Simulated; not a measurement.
# Searching the electronic states of LiNiPO4

How much does the result for LiNiPO4 depend on the starting moments? The same cell is run from several starts. We look at LiNiPO₄: the coordinates of a database entry, unrelaxed (space group Cmcm), with 14 atoms per cell. Source: COD entry 7222396.

Program: an electronic-structure code. Level of theory: DFT PBE+U, PAW, plane waves, scalar-relativistic; U − J = 2.5 eV on Ni d. These are calculated values, not measurements.

### 1 The system as given

The structure is orthorhombic, space group Cmcm (No. 63). Conventional cell: a = 5.358 Å, b = 8.127 Å, c = 6.124 Å, α = 90.00°, β = 90.00°, γ = 90.00°. Li (site symmetry m2m) has 4 O at 1.91 to 2.09 Å and 1 P at 2.64 Å as nearest neighbours. O (site symmetry m) is surrounded by 1 P at 1.52 Å and 1 Li at 1.91 Å and 1 Ni at 2.02 Å. Around P (site symmetry m2m) lie 4 O at 1.52 to 1.54 Å. Around O (site symmetry m) lie 1 P at 1.54 Å and 1 Li at 2.09 Å and 2 Ni at 2.14 Å. Ni (site symmetry 2/m) is surrounded by 6 O at 2.02 to 2.14 Å.

Structure file:

```cif
data_structure
_symmetry_space_group_name_H-M 'Cmcm'
_symmetry_Int_Tables_number 63
_cell_length_a 5.3580
_cell_length_b 8.1272
_cell_length_c 6.1241
_cell_angle_alpha 90.000
_cell_angle_beta 90.000
_cell_angle_gamma 90.000
_cell_volume 266.68
loop_
_atom_site_label
_atom_site_type_symbol
_atom_site_symmetry_multiplicity
_atom_site_Wyckoff_symbol
_atom_site_fract_x
_atom_site_fract_y
_atom_site_fract_z
_atom_site_occupancy
Li1 Li 4 c 0.50000 0.17500 0.25000 1
O1 O 8 f 0.50000 0.74600 0.04400 1
P1 P 4 c 0.50000 0.85040 0.25000 1
O2 O 8 g 0.72700 0.96600 0.25000 1
Ni1 Ni 4 a 0.00000 0.00000 0.00000 1
```

Atoms are counted from 1 in the order of input.yaml (Ni14 and so on).

Planned first: parallel moments, plain SCF; opposed moments +-, plain SCF; no spin polarisation; spin on, no moments given (the program may seed its own), plain SCF. What is tried next depends on their ends.

A plain SCF has the search for lower states switched off and ends at the first converged state. Ends within 0.2 meV/atom and 0.1 μB count as one state.

The total moment includes the space between the atomic spheres.

### 2 Parallel moments, plain SCF

The input, input.yaml:

```yaml
crystal:
  lattice:
    - [2.679, -4.0636, 0.0]
    - [2.679, 4.0636, 0.0]
    - [0.0, 0.0, 6.1241]
  atoms:
    - { symbol: Li, position: [0.325, 0.675, 0.25] }
    - { symbol: Li, position: [0.675, 0.325, 0.75] }
    - { symbol: O, position: [0.754, 0.246, 0.044] }
    - { symbol: O, position: [0.246, 0.754, 0.544] }
    - { symbol: O, position: [0.246, 0.754, 0.956] }
    - { symbol: O, position: [0.754, 0.246, 0.456] }
    - { symbol: P, position: [0.6496, 0.3504, 0.25] }
    - { symbol: P, position: [0.3504, 0.6496, 0.75] }
    - { symbol: O, position: [0.761, 0.693, 0.25] }
    - { symbol: O, position: [0.239, 0.307, 0.75] }
    - { symbol: O, position: [0.693, 0.761, 0.75] }
    - { symbol: O, position: [0.307, 0.239, 0.25] }
    - { symbol: Ni, position: [0.0, 0.0, 0.0], spin: 2.0 }
    - { symbol: Ni, position: [0.0, 0.0, 0.5], spin: 2.0 }
magnetization:
  spin_polarized: true
hamiltonian:
  xc: pbe
  pseudopotentials: { kind: paw }
  hubbard: { sites: [{ species: Ni, l: d, u_eff: 2.5 }] }
basis:
  ecutwfc: 420
kpoints:
  mp_grid: { grid: [3, 3, 3] }
scf:
  occupations: { method: gaussian, width: 0.03 }
  lower_state_search: "off"
output:
  forces: true
  stress: true
```

Log:

```text
Li: projections on atomic orbitals take those of the free atom 1s2 2s1, of charge +0.00 (hamiltonian.pseudopotentials.projection_atoms); the dataset's partial waves leave at most 8.9e-11 of an orbital's norm unspanned inside its sphere
O: projections on atomic orbitals take those of the free atom [He] 2s2 2p4, of charge +0.00 (hamiltonian.pseudopotentials.projection_atoms); the dataset's partial waves leave at most 1.9e-8 of an orbital's norm unspanned inside its sphere
P: projections on atomic orbitals take those of the free atom [Ne] 3s2 3p3, of charge +0.00 (hamiltonian.pseudopotentials.projection_atoms); the dataset's partial waves leave at most 1.0e-7 of an orbital's norm unspanned inside its sphere
Ni: projections on atomic orbitals take those of the free atom [Ne] 3s2 3p6 3d8 4s2, of charge +0.00 (hamiltonian.pseudopotentials.projection_atoms); the dataset's partial waves leave at most 1.6e-6 of an orbital's norm unspanned inside its sphere
Engine: dft, aarch64-unknown-linux-gnu
Pseudopotentials: kind: paw
Pseudopotential: Li, paw, valence charge 3, recommended cutoff 420 eV (normal), Li.paw
Pseudopotential: O, paw, valence charge 6, recommended cutoff 420 eV (normal), O.paw
Pseudopotential: P, paw, valence charge 5, recommended cutoff 420 eV (normal), P.paw
Pseudopotential: Ni, paw, valence charge 18, recommended cutoff 420 eV (normal), Ni.paw
Functional definition: PBE
  parameter kappa = 0.804
  parameter beta = 0.06672455060314922
  exchange = pbe_x(kappa = kappa, mu = beta*pi^2/3)
  correlation = pbe_c(beta = beta)
Crystal: 14 atoms, lattice volume = 133.339 Å³
Basis set: ecut = 420 eV, 2569 PW (Γ), exchange–correlation on 72×72×90 points (8 copies of the dense FFT grid, shifted against one another)
Bands: 66, of which v1, the nominal top of the filled ones, is band 50 counted from 1 (49 counted from 0)
Symmetry: 8 space group operations
Space group: Cmcm (ITA 63), of the structure as read, at distance tolerance 5.1e-5 Å
Magnetic group: BNS 63.457 (UNI 555), of the structure as read, at distance tolerance 5.1e-5 Å
k-points: 8 of 27
Non-local potential: Li, projectors of the file, l = 0: 3, l = 1: 2, l = 2: 1
Non-local potential: O, projectors of the file, l = 0: 2, l = 1: 2, l = 2: 1
Non-local potential: P, projectors of the file, l = 0: 2, l = 1: 2, l = 2: 2
Non-local potential: Ni, projectors of the file, l = 0: 3, l = 1: 2, l = 2: 3, l = 3: 1
PAW form: soft (Blöchl's): semilocal exchange-correlation on the pseudo side does not see the compensation charge
PAW one-centre angular grid: Li, 110 points (default); XC on 64 Gauss nodes
PAW one-centre angular grid: O, 110 points (default); XC on 64 Gauss nodes
PAW one-centre angular grid: P, 110 points (default); XC on 64 Gauss nodes
PAW one-centre angular grid: Ni, 590 points (default); XC on 64 Gauss nodes
Initial density: superposition of atomic densities (chi_scale 0.1, normalization cell, long waves kept (reshape's long-wave potential 0.14 eV rms))
Starting moments: Σ|m| = 4 μB on 2 of 14 sites
Initial wavefunctions: pseudopotential atomic-orbital guess
Functional: x = pbe(κ = 0.804, μ = 0.2195149727645171), c = pbe(β = 0.06672455060314922)
SCF iter   1: F=—  HF=-18170.229262 eV  |F-HF|=—  |Δ(HF+E_count)|=         —  Δρ=2.99e-1 (↑8.57e-2 ↓2.99e-1)  dr2=1.63e2  dr2_m=1.53e1  M=0.473 μB ∫|m|=0.501 μB  β_m=0.30  ethr=3.10e-3  ⟨swp⟩=6.6  Hψ=4546  notcnv=0  defer=20
preconditioner: auto → Resta (q_TF=auto, 2.601 Å⁻¹)  ε∞=4.0  [insulator: Δε(μ)=0.042 eV  Ē_g=16.710 eV  σ=0.030 eV  W_gap=0.64  n_scr=44 (ndim 8)  ℏωp=28.8 eV  f_vac=0.000  D(μ)=11.46/eV (n_scr^D=128)  ε∞_Penn≈4.0]
spin=Collinear: Resta preconditioning applied to the charge; magnetization (m = ρ↑ − ρ↓) channel mixes plain (no charge-response kernel on spin).
SCF iter   2: F=—  HF=-18145.494005 eV  |F-HF|=—  |Δ(HF+E_count)|=    2.47e1  Δρ=7.32e-2 (↑6.47e-2 ↓7.32e-2)  dr2=1.17e1  dr2_m=8.90e-1  M=4.000 μB ∫|m|=4.066 μB  β_m=0.30  ethr=3.10e-3  ⟨swp⟩=4.0  Hψ=2569  notcnv=0  defer=141
SCF iter   3: F=—  HF=-18143.512643 eV  |F-HF|=—  |Δ(HF+E_count)|=    1.98e0  Δρ=4.23e-2 (↑3.05e-2 ↓4.23e-2)  dr2=3.00e0  dr2_m=5.25e-1  M=4.000 μB ∫|m|=4.051 μB  β_m=0.30  ethr=3.10e-3  ⟨swp⟩=3.1  Hψ=2160  notcnv=0  defer=167
Mixer restart at iter 3: flushing history
spin-set hold released at iteration 3 (the charge has settled, or the pull on large starting moments outlasts its swing): the magnetisation degrees of freedom join the quasi-Newton model from the next iteration; the mixer history was flushed
SCF iter   4: F=—  HF=-18143.667874 eV  |F-HF|=—  |Δ(HF+E_count)|=   1.55e-1  Δρ=3.00e-2 (↑1.87e-2 ↓3.00e-2)  dr2=1.18e0  dr2_m=2.40e-1  M=4.000 μB ∫|m|=4.058 μB  β_m=0.56  ethr=3.00e-3  ⟨swp⟩=2.5  Hψ=1526  notcnv=0  defer=167
SCF iter   5: F=—  HF=-18144.528045 eV  |F-HF|=—  |Δ(HF+E_count)|=   8.60e-1  Δρ=1.57e-2 (↑6.08e-3 ↓1.57e-2)  dr2=3.60e-1  dr2_m=4.05e-2  M=4.000 μB ∫|m|=4.094 μB  β_m=0.62  ethr=1.18e-3  ⟨swp⟩=3.0  Hψ=1506  notcnv=0  defer=167
SCF iter   6: F=—  HF=-18144.591004 eV  |F-HF|=—  |Δ(HF+E_count)|=   6.30e-2  Δρ=3.84e-3 (↑3.84e-3 ↓2.63e-3)  dr2=2.14e-2  dr2_m=4.50e-3  M=4.000 μB ∫|m|=4.092 μB  β_m=0.69  ethr=3.60e-4  ⟨swp⟩=2.9  Hψ=1995  notcnv=0  defer=167
SCF iter   7: F=—  HF=-18144.595276 eV  |F-HF|=—  |Δ(HF+E_count)|=   4.27e-3  Δρ=3.54e-3 (↑2.29e-3 ↓3.54e-3)  dr2=2.97e-2  dr2_m=9.66e-4  M=4.000 μB ∫|m|=4.094 μB  β_m=0.61  ethr=2.14e-5  ⟨swp⟩=3.0  Hψ=1946  notcnv=0  defer=167
SCF iter   8: F=—  HF=-18144.589175 eV  |F-HF|=—  |Δ(HF+E_count)|=   6.10e-3  Δρ=5.01e-4 (↑4.32e-4 ↓5.01e-4)  dr2=8.16e-4  dr2_m=2.09e-5  M=4.000 μB ∫|m|=4.092 μB  β_m=0.80  ethr=2.14e-5  ⟨swp⟩=2.0  Hψ=1744  notcnv=0  defer=167
SCF iter   9: F=—  HF=-18144.590072 eV  |F-HF|=—  |Δ(HF+E_count)|=   8.98e-4  Δρ=3.25e-4 (↑2.77e-4 ↓3.25e-4)  dr2=3.29e-4  dr2_m=4.63e-6  M=4.000 μB ∫|m|=4.091 μB  β_m=0.76  ethr=8.16e-7  ⟨swp⟩=2.0  Hψ=1625  notcnv=0  defer=167
SCF iter  10: F=—  HF=-18144.590099 eV  |F-HF|=—  |Δ(HF+E_count)|=   2.71e-5  Δρ=8.26e-5 (↑4.46e-5 ↓8.26e-5)  dr2=1.17e-5  dr2_m=1.41e-6  M=4.000 μB ∫|m|=4.091 μB  β_m=0.88  ethr=3.29e-7  ⟨swp⟩=2.0  Hψ=1518  notcnv=0  defer=167
SCF iter  11: F=—  HF=-18144.590118 eV  |F-HF|=—  |Δ(HF+E_count)|=   1.89e-5  Δρ=5.58e-5 (↑1.49e-5 ↓5.58e-5)  dr2=2.44e-6  dr2_m=7.25e-7  M=4.000 μB ∫|m|=4.091 μB  β_m=0.94  ethr=1.17e-8  ⟨swp⟩=2.1  Hψ=1488  notcnv=0  defer=167
SCF iter  12: F=—  HF=-18144.590124 eV  |F-HF|=—  |Δ(HF+E_count)|=   5.70e-6  Δρ=2.68e-5 (↑2.98e-6 ↓2.68e-5)  dr2=1.79e-7  dr2_m=2.07e-7  M=4.000 μB ∫|m|=4.091 μB  β_m=0.97  ethr=2.44e-9  ⟨swp⟩=2.1  Hψ=1399  notcnv=0  defer=167
SCF iter  13: F=—  HF=-18144.590127 eV  |F-HF|=—  |Δ(HF+E_count)|=   2.87e-6  Δρ=1.78e-5 (↑7.09e-6 ↓1.78e-5)  dr2=4.72e-7  dr2_m=6.02e-8  M=4.000 μB ∫|m|=4.091 μB  β_m=0.99  ethr=1.00e-10  ⟨swp⟩=4.9  Hψ=3590  notcnv=0
SCF iter  14: F=-18144.590127 eV  HF=-18144.590127 eV  |F-HF|=5.62e-8  |Δ(HF+E_count)|=   4.31e-7  Δρ=4.72e-6 (↑4.71e-6 ↓4.72e-6)  dr2=6.95e-8  dr2_m=1.21e-9  M=4.000 μB ∫|m|=4.091 μB  ethr=1.00e-10  ⟨swp⟩=3.0  Hψ=3906  notcnv=0
SCF 1 converged in 14 iterations: F = -18144.590127 eV  dr2 = 6.95e-8
SCF converged after 14 iterations
Magnetization: 4.0000 μB (52.0000 up, 48.0000 down)
Absolute magnetization: 4.0880 μB (∫|ρ↑−ρ↓|, with the PAW one-centre terms)
Spin contamination: 0.0035 ħ² per cell (⟨S²⟩ above its minimum at these occupations)
Per-site moments (μB) at R_I (Å): [(-0.00022763930944944916, 0.7885090809960709), (-0.0002276393094494354, 0.7885090809960709), (0.034200396579413546, 0.6271442237186983), (0.034200396579413775, 0.6271442237186983), (0.03420039657941372, 0.627144223718698), (0.03420039657941348, 0.6271442237186983), (0.0058564366258521015, 0.6271442237186983), (0.0058564366258520035, 0.627144223718698), (0.07026177784093872, 0.6339591371159015), (0.07026177784093873, 0.6339591371159017), (0.07026177784093864, 0.6339591371159015), (0.07026177784093869, 0.6339591371159017), (1.6614934449641607, 0.8321643574717658), (1.6614934449641605, 0.8321643574717658)]
Free energy (F): -18144.590127 eV
Harris-Foulkes:  -18144.590127 eV  (|F-HF|=5.62e-8)
Internal energy: -18144.590127 eV  (E = F + TS)
E sigma→0 (E₀):  -18144.590127 eV
Fermi energy:    8.567422 eV
--- Per-component energies (eV) ---
  E_band       = -1133.488579
  E_kinetic    = 2179.957650
  E_local      = -12859.720114  (includes V_loc(G=0)·N_el)
  E_nonlocal   = 1666.834899
  E_hartree    = 5206.830948
  E_xc         = -907.883049
  E_vxc        = -1125.654507  (∫ρ·V_xc dr)
  E_hubbard    = 0.715355  (on-site DFT+U / exact-exchange correction)
  E_vhub       = -19.279228  (the Hubbard potential's part of the band-sum identity)
  E_paw        = -5715.408395  (= ΣΔE_a)
  E_vpaw       = -1389.306411  (= ΣTr[D̂ρ^β])
  E_aug_tail   = 0.021233  (compensation charges beyond the density's cutoff)
  E_ewald      = -7715.938654
  E_smearing   = -0.000000  (= −TS)
  E_closure    = 0.000000  (closes the sum)
  Σ components = -18144.590127   (vs F -18144.590127, Δ=0.00e0)
--- Forces (eV/Å), atoms counted from 1 ---
  atom   1  Li     0.00000000    -0.11043196    -0.00000000
  atom   2  Li     0.00000000     0.11043196     0.00000000
  atom   3  O      0.00000000    -0.45254737    -0.47031434
  atom   4  O      0.00000000     0.45254737    -0.47031434
  atom   5  O      0.00000000     0.45254737     0.47031434
  atom   6  O      0.00000000    -0.45254737     0.47031434
  atom   7  P      0.00000000    -1.13833375    -0.00000000
  atom   8  P      0.00000000     1.13833375     0.00000000
  atom   9  O      1.53859298     1.12137657     0.00000000
  atom  10  O     -1.53859298    -1.12137657    -0.00000000
  atom  11  O      1.53859298    -1.12137657    -0.00000000
  atom  12  O     -1.53859298     1.12137657     0.00000000
  atom  13  Ni     0.00000000    -0.00000000    -0.00000000
  atom  14  Ni     0.00000000     0.00000000     0.00000000
  max |Σ_I F_I| component: 2.22e-16 eV/Å
--- Stress (GPa, compression-positive) ---
       12.137579      -0.000000       0.000000
       -0.000000       9.515483       0.000000
        0.000000       0.000000       6.024387
  P = ⅓ Tr σ = 9.2258 GPa (92.258 kbar)
Occupation matrices written to <dir>
```

Wall time 9.3 s (4 threads of an Arm CPU, shared host); peak memory 0.63 GiB.

The state reached is ferromagnetic, site moments Ni13 1.66, Ni14 1.66 μB, total 4.00 μB per cell, a gap of 2.38 eV on the k-mesh.

### 3 Opposed moments +-, plain SCF

input.yaml: that of step 2 with these lines changed.

```diff
@@ -19,3 +19,3 @@
     - { symbol: Ni, position: [0.0, 0.0, 0.0], spin: 2.0 }
-    - { symbol: Ni, position: [0.0, 0.0, 0.5], spin: 2.0 }
+    - { symbol: Ni, position: [0.0, 0.0, 0.5], spin: -2.0 }
 magnetization:
```

Log:

```text
[... 18 lines as in an earlier run ...]
Symmetry: 4 space group operations
Space group: C2/m (ITA 12), of the structure as read, at distance tolerance 5.1e-5 Å
Magnetic group: BNS 63.463 (UNI 561), of the structure as read, at distance tolerance 5.1e-5 Å
k-points: 10 of 27
[... 10 lines as in an earlier run ...]
Starting moments: Σ|m| = 4 μB on 2 of 14 sites
Starting magnetic order: altermagnet, d-wave, planar spin-momentum locking; spin-degenerate planes through Γ normal to [0 0 1], [1 -1 0] of the run's lattice
[... 2 lines as in an earlier run ...]
SCF iter   1: F=—  HF=-18170.224147 eV  |F-HF|=—  |Δ(HF+E_count)|=         —  Δρ=2.20e-1 (↑2.20e-1 ↓2.20e-1)  dr2=1.63e2  dr2_m=1.53e1  M=-0.000 μB ∫|m|=0.247 μB  β_m=0.30  ethr=3.10e-3  ⟨swp⟩=6.3  Hψ=5620  notcnv=0  defer=55
preconditioner: auto → Kerker (q_TF=auto, 2.601 Å⁻¹)  [metal: Δε(μ)=0.004 eV  Ē_g=16.693 eV  σ=0.030 eV  W_gap=0.08  n_scr=44 (ndim 8)  ℏωp=28.8 eV  f_vac=0.000  D(μ)=18.55/eV (n_scr^D=278)]
spin=Collinear: Kerker preconditioning applied to the charge; magnetization (m = ρ↑ − ρ↓) channel mixes plain (no charge-response kernel on spin).
SCF iter   2: F=—  HF=-18145.515924 eV  |F-HF|=—  |Δ(HF+E_count)|=    2.47e1  Δρ=5.82e-2 (↑5.82e-2 ↓5.82e-2)  dr2=1.10e1  dr2_m=1.26e0  M=0.000 μB ∫|m|=3.422 μB  β_m=0.30  ethr=3.10e-3  ⟨swp⟩=4.0  Hψ=3376  notcnv=0  defer=188
preconditioner: auto → Resta (q_TF=auto, 2.601 Å⁻¹)  ε∞=4.4  [insulator: Δε(μ)=0.639 eV  Ē_g=15.596 eV  σ=0.030 eV  W_gap=1.00  n_scr=44 (ndim 8)  ℏωp=28.8 eV  f_vac=0.000  D(μ)=0.00/eV (n_scr^D=0)  ε∞_Penn≈4.4]
[... 1 line as in an earlier run ...]
SCF iter   3: F=—  HF=-18143.592292 eV  |F-HF|=—  |Δ(HF+E_count)|=    1.92e0  Δρ=3.89e-2 (↑3.89e-2 ↓3.89e-2)  dr2=4.26e0  dr2_m=7.84e-1  M=0.000 μB ∫|m|=3.510 μB  β_m=0.30  ethr=3.10e-3  ⟨swp⟩=2.7  Hψ=2294  notcnv=0  defer=216
Mixer restart at iter 3: flushing history
[... 1 line as in an earlier run ...]
SCF iter   4: F=—  HF=-18143.515285 eV  |F-HF|=—  |Δ(HF+E_count)|=   7.70e-2  Δρ=2.63e-2 (↑2.63e-2 ↓2.63e-2)  dr2=1.60e0  dr2_m=2.61e-1  M=0.000 μB ∫|m|=3.665 μB  β_m=0.57  ethr=3.10e-3  ⟨swp⟩=3.0  Hψ=1828  notcnv=0  defer=216
SCF iter   5: F=—  HF=-18144.486709 eV  |F-HF|=—  |Δ(HF+E_count)|=   9.71e-1  Δρ=7.69e-3 (↑7.69e-3 ↓7.69e-3)  dr2=1.18e-1  dr2_m=1.81e-2  M=0.000 μB ∫|m|=3.812 μB  β_m=0.64  ethr=1.60e-3  ⟨swp⟩=3.4  Hψ=2651  notcnv=0  defer=208
SCF iter   6: F=—  HF=-18144.631610 eV  |F-HF|=—  |Δ(HF+E_count)|=   1.45e-1  Δρ=1.04e-2 (↑1.04e-2 ↓1.04e-2)  dr2=2.97e-1  dr2_m=2.46e-2  M=0.000 μB ∫|m|=3.882 μB  β_m=0.64  ethr=1.18e-4  ⟨swp⟩=3.0  Hψ=2364  notcnv=0  defer=208
SCF iter   7: F=—  HF=-18144.606895 eV  |F-HF|=—  |Δ(HF+E_count)|=   2.47e-2  Δρ=1.89e-3 (↑1.89e-3 ↓1.89e-3)  dr2=1.13e-2  dr2_m=1.58e-3  M=0.000 μB ∫|m|=3.866 μB  β_m=0.67  ethr=1.18e-4  ⟨swp⟩=3.0  Hψ=2598  notcnv=0  defer=208
SCF iter   8: F=—  HF=-18144.606839 eV  |F-HF|=—  |Δ(HF+E_count)|=   5.63e-5  Δρ=5.19e-4 (↑5.19e-4 ↓5.19e-4)  dr2=1.02e-3  dr2_m=5.45e-5  M=0.000 μB ∫|m|=3.860 μB  β_m=0.79  ethr=1.13e-5  ⟨swp⟩=2.1  Hψ=1822  notcnv=0  defer=208
SCF iter   9: F=—  HF=-18144.607846 eV  |F-HF|=—  |Δ(HF+E_count)|=   1.01e-3  Δρ=4.82e-4 (↑4.82e-4 ↓4.82e-4)  dr2=6.59e-4  dr2_m=4.86e-5  M=0.000 μB ∫|m|=3.858 μB  β_m=0.85  ethr=1.02e-6  ⟨swp⟩=2.0  Hψ=1980  notcnv=0  defer=208
SCF iter  10: F=—  HF=-18144.607894 eV  |F-HF|=—  |Δ(HF+E_count)|=   4.75e-5  Δρ=1.41e-4 (↑1.40e-4 ↓1.41e-4)  dr2=3.92e-5  dr2_m=1.16e-5  M=0.000 μB ∫|m|=3.859 μB  β_m=0.92  ethr=6.59e-7  ⟨swp⟩=2.0  Hψ=1609  notcnv=0  defer=208
SCF iter  11: F=—  HF=-18144.607930 eV  |F-HF|=—  |Δ(HF+E_count)|=   3.60e-5  Δρ=6.72e-5 (↑6.72e-5 ↓6.72e-5)  dr2=7.74e-6  dr2_m=1.44e-6  M=0.000 μB ∫|m|=3.859 μB  β_m=0.96  ethr=3.92e-8  ⟨swp⟩=2.0  Hψ=1766  notcnv=0  defer=208
SCF iter  12: F=—  HF=-18144.607943 eV  |F-HF|=—  |Δ(HF+E_count)|=   1.34e-5  Δρ=3.48e-5 (↑3.48e-5 ↓3.47e-5)  dr2=2.26e-6  dr2_m=4.44e-7  M=0.000 μB ∫|m|=3.859 μB  β_m=0.98  ethr=7.74e-9  ⟨swp⟩=2.1  Hψ=2121  notcnv=0  defer=208
SCF iter  13: F=—  HF=-18144.607948 eV  |F-HF|=—  |Δ(HF+E_count)|=   4.90e-6  Δρ=2.11e-5 (↑1.75e-5 ↓2.11e-5)  dr2=6.87e-7  dr2_m=1.45e-7  M=0.000 μB ∫|m|=3.859 μB  β_m=0.99  ethr=2.26e-9  ⟨swp⟩=2.0  Hψ=2174  notcnv=0  defer=208
SCF iter  14: F=—  HF=-18144.607950 eV  |F-HF|=—  |Δ(HF+E_count)|=   2.15e-6  Δρ=2.07e-5 (↑2.07e-5 ↓2.05e-5)  dr2=1.18e-6  dr2_m=2.99e-8  M=0.000 μB ∫|m|=3.859 μB  β_m=0.70  ethr=6.87e-10  ⟨swp⟩=2.0  Hψ=2135  notcnv=0  defer=208
SCF iter  15: F=-18144.607950 eV  HF=-18144.607950 eV  |F-HF|=1.92e-9  |Δ(HF+E_count)|=   2.96e-7  Δρ=2.50e-6 (↑2.39e-6 ↓2.50e-6)  dr2=2.88e-8  dr2_m=9.04e-10  M=0.000 μB ∫|m|=3.859 μB  ethr=1.00e-10  ⟨swp⟩=3.4  Hψ=5251  notcnv=0
SCF 1 converged in 15 iterations: F = -18144.607950 eV  dr2 = 2.88e-8
SCF converged after 15 iterations
Magnetization: 0.0000 μB (50.0000 up, 50.0000 down)
Absolute magnetization: 3.8645 μB (∫|ρ↑−ρ↓|, with the PAW one-centre terms)
Spin contamination: 1.9875 ħ² per cell (⟨S²⟩ above its minimum at these occupations)
Per-site moments (μB) at R_I (Å): [(-4.519376844928682e-9, 0.7885090809960709), (-4.519376920339712e-9, 0.7885090809960709), (0.024720244471140917, 0.6271442237186983), (-0.024720480930695513, 0.6271442237186983), (0.02472024447114082, 0.627144223718698), (-0.024720480930695482, 0.6271442237186983), (-7.287280898310004e-9, 0.6271442237186983), (-7.287280876867125e-9, 0.627144223718698), (-1.398069682955917e-7, 0.6339591371159015), (-1.3980696839230905e-7, 0.6339591371159017), (-1.3980696832364615e-7, 0.6339591371159015), (-1.398069682457988e-7, 0.6339591371159017), (1.6548385996614876, 0.8321643574717658), (-1.6548370120554687, 0.8321643574717658)]
Free energy (F): -18144.607950 eV
Harris-Foulkes:  -18144.607950 eV  (|F-HF|=1.92e-9)
Internal energy: -18144.607950 eV  (E = F + TS)
E sigma→0 (E₀):  -18144.607950 eV
Fermi energy:    8.575809 eV
--- Per-component energies (eV) ---
  E_band       = -1133.181109
  E_kinetic    = 2180.005424
  E_local      = -12860.182791  (includes V_loc(G=0)·N_el)
  E_nonlocal   = 1666.898566
  E_hartree    = 5207.237931
  E_xc         = -907.900985
  E_vxc        = -1125.676535  (∫ρ·V_xc dr)
  E_hubbard    = 0.725655  (on-site DFT+U / exact-exchange correction)
  E_vhub       = -19.265773  (the Hubbard potential's part of the band-sum identity)
  E_paw        = -5715.474323  (= ΣΔE_a)
  E_vpaw       = -1389.472157  (= ΣTr[D̂ρ^β])
  E_aug_tail   = 0.021228  (compensation charges beyond the density's cutoff)
  E_ewald      = -7715.938654
  E_smearing   = -0.000000  (= −TS)
  E_closure    = -0.000000  (closes the sum)
  Σ components = -18144.607950   (vs F -18144.607950, Δ=0.00e0)
--- Forces (eV/Å), atoms counted from 1 ---
  atom   1  Li     0.00000000    -0.11061999    -0.00000309
  atom   2  Li     0.00000000     0.11061999     0.00000309
  atom   3  O      0.00000000    -0.46143750    -0.47480909
  atom   4  O      0.00000000     0.46144248    -0.47481533
  atom   5  O      0.00000000     0.46143750     0.47480909
  atom   6  O      0.00000000    -0.46144248     0.47481533
  atom   7  P      0.00000000    -1.12479098    -0.00000407
  atom   8  P      0.00000000     1.12479098     0.00000407
  atom   9  O      1.55791165     1.11587620    -0.00000102
  atom  10  O     -1.55791165    -1.11587620     0.00000102
  atom  11  O      1.55791165    -1.11587620     0.00000102
  atom  12  O     -1.55791165     1.11587620    -0.00000102
  atom  13  Ni     0.00000000     0.00000000     0.00000000
  atom  14  Ni     0.00000000     0.00000000     0.00000000
  max |Σ_I F_I| component: 0.00e0 eV/Å
--- Stress (GPa, compression-positive) ---
       12.173612      -0.000000      -0.000000
       -0.000000       9.404370      -0.000017
       -0.000000      -0.000016       6.027624
  P = ⅓ Tr σ = 9.2019 GPa (92.019 kbar)
Occupation matrices written to <dir>
```

It took 11 s on 4 threads of an Arm CPU, shared host; peak memory 0.66 GiB.

End: antiferromagnetic (magnetic neighbours of Ni13 with a moment over 0.3 of its own that point the other way: 2 of 2 at 3.06 Å, 0 of 4 at 4.87 Å), site moments Ni13 1.65, Ni14 -1.65 μB, total 0.00 μB per cell, a gap of 2.56 eV on the k-mesh. Against step 2, the lowest until now, it is 1.3 meV/atom lower.

[end of part 1 of 2]
